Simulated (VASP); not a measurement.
## CaF2: single point with PBE0(alpha)

Crystal: CaF2.

```
CELL_PARAMETERS angstrom
3.74957 0.00000 0.00000
0.00000 3.74957 0.00000
0.00000 0.00000 3.02289
ATOMIC_POSITIONS crystal
Ca 0.00000 0.00000 0.50000
F 0.50000 0.00000 0.00000
F 0.00000 0.50000 0.00000
```

The cell comes from a database or a generator and needn't be the stable form of this composition.

* Program: VASP 6.6.1
* Task: single point
* Functional: PBE0(alpha)
* Potentials or basis: VASP PAW PBE potentials, release 64 (Ca_sv, F)
* Cutoff: 520 eV
* k mesh: 4 × 4 × 5
* Occupations: fermi-dirac, width 0.05 eV
* Spin: no spin polarisation

```json
{"Pressure": "-0.8 GPa", "Band gap on the k mesh": "6.39 eV, indirect (least direct gap 6.97 eV)"}
```

Levels at points of the mesh, in eV from the valence-band top:
```
           k point  band 9  band 10  band 11  band 12  band 13  band 14  band 15  band 16
(0.00, 0.00, 0.00)   -1.43    -1.04    -0.58    -0.58     6.39     7.64     8.95     9.67
(0.50, 0.00, 0.00)   -1.59    -1.57    -1.41    -1.22     7.61     9.14     9.66    10.46
(0.50, 0.50, 0.00)   -1.56    -1.56    -1.07    -0.07     8.49     9.02    11.35    11.53
```

It took 4.3 min on 1 thread of Intel(R) Xeon(R) 6975P-C (Granite Rapids) (shared host), peak memory 0.16 GiB.

Caveat: the PAW data sets were made with another functional, which shifts forces and pressure a little; an odd mesh through Γ misses points on the zone boundary, where band edges often lie.
